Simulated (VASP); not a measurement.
The system is HgS.

```xyz
2
Lattice="0.0000 2.9259 2.9259 2.9259 0.0000 2.9259 2.9259 2.9259 0.0000" Properties=species:S:1:pos:R:3 pbc="T T T"
Hg    0.0000    0.0000    0.0000
S     4.3888    4.3888    4.3888
```

Measurements of this composition are mostly on another form, of space group No. 152.

| Property | Result |
| --- | --- |
| Program | VASP 6.6.1 |
| Task | relaxation of cell and atoms |
| Functional | optB86b-vdW |
| Potentials or basis | VASP PAW PBE potentials, release 64 (Hg, S) |
| Cutoff | 600 eV |
| k mesh | 8 × 8 × 8 |
| Occupations | fermi-dirac, width 0.05 eV |
| Spin | no spin polarisation |

At the start: pressure 3.1 GPa; volume 25.05 Å³/atom.

**Question.** Where does the relaxation end?

**Answer.** Over 3 steps the energy falls by 11.9 meV/atom and the volume is 26.32 Å³/atom (+5.1 %); space group F-43m (No. 216, to 0.05 Å).

The path:
| step | energy change (eV) | largest force (eV/Å) | pressure (GPa) | volume (Å³) |
| --- | --- | --- | --- | --- |
| 1 | 0.0000 | 0.0000 | 3.14 | 50.09 |
| 2 | -0.0200 | 0.0000 | -1.10 | 53.74 |
| 3 | -0.0237 | 0.0000 | 0.02 | 52.64 |

Final structure:
```cif
data_structure
_symmetry_space_group_name_H-M 'P 1'
_symmetry_Int_Tables_number 1
_cell_length_a 4.2067
_cell_length_b 4.2067
_cell_length_c 4.2067
_cell_angle_alpha 60.000
_cell_angle_beta 60.000
_cell_angle_gamma 60.000
_cell_volume 52.64
loop_
_atom_site_label
_atom_site_type_symbol
_atom_site_fract_x
_atom_site_fract_y
_atom_site_fract_z
_atom_site_occupancy
Hg1 Hg 0.00000 0.00000 0.00000 1
S1 S 0.75000 0.75000 0.75000 1
```

Caveat: the PAW data sets were made with another functional, which shifts forces and pressure a little.

The optB86b-vdW cell relaxation behind this (2 atoms in its input) took 3.2 min of wall time on one MPI rank of Intel Xeon 6975P-C (Granite Rapids). Command: `mpirun -np 1 vasp_std > vasp.out`. The host was shared, so the time is rough.
